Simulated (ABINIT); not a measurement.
Runs of ABINIT 10.8.3 (patched build) on FeI2. Symmetry: P-3m1, No. 164, trigonal system. The conventional cell has a = 4.040 Å, b = 4.040 Å, c = 6.750 Å, α = 90.00°, β = 90.00°, γ = 120.00°. I (site symmetry 3m) is surrounded by 3 Fe at 2.88 Å. Around Fe (site symmetry -3m) lie 6 I at 2.88 Å. 

```tsv
level	potentials or basis	k mesh	mesh quality	gap on the mesh (eV)	moment (μB)	largest force (eV/Å)
LDA	JTH PAW LDA v2.0	6 × 6 × 3	not flagged	none	4.00	0.86
PBEsol	JTH PAW PBE v2.0	3 × 3 × 2	coarse	none	4.00	(b)
PBE	JTH PAW PBE v2.0	6 × 6 × 3	not flagged	none	4.00	0.57
PBE	JTH PAW PBE v2.0	3 × 3 × 2	coarse	none	4.00	0.62
LDA	JTH PAW LDA v2.0	3 × 3 × 2	coarse	none	4.00	0.91
PBE	JTH PAW PBE v2.0	5 × 5 × 2	coarse	none	4.00	0.57
PBEsol	JTH PAW PBE v2.0	5 × 5 × 2	coarse	none	4.00	(a)
LDA	JTH PAW LDA v2.0	5 × 5 × 2	coarse	none	4.00	0.87
```

Alike in all rows: task single point; spin collinear, ferromagnetic start; cell as given; cutoff (eV) 463; smearing fermi-dirac 0.05 eV.

**Question.** Fill in the values left out.

**Answer.** (a) 0.74; (b) 0.79.

Caveats: some runs use coarse meshes; the cell's inner coordinates are idealised or old, which leaves forces on the atoms; semilocal functionals often make such compounds metallic where correlation or magnetic order opens a gap, which also shifts bond lengths; the PAW data sets were made with another functional, which shifts forces and pressure a little (some runs).

A k mesh can miss the band edges, and the runs leave out spin-orbit coupling on I.

A gap of «none» marks a metal or a gap under the smearing width.

Wall time of the runs with 3 atoms in the input: LDA single point (3 runs), 33 s to 1.8 min each; PBE single point (3 runs), 53 s to 1.9 min each; PBEsol single point (2 runs), 83 s to 1.9 min each. They ran on one thread of Arm Neoverse V1. Launch command: `abinit run.abi > log 2>&1`. This isn't a like-for-like benchmark. The hosts were shared, so the times are rough.
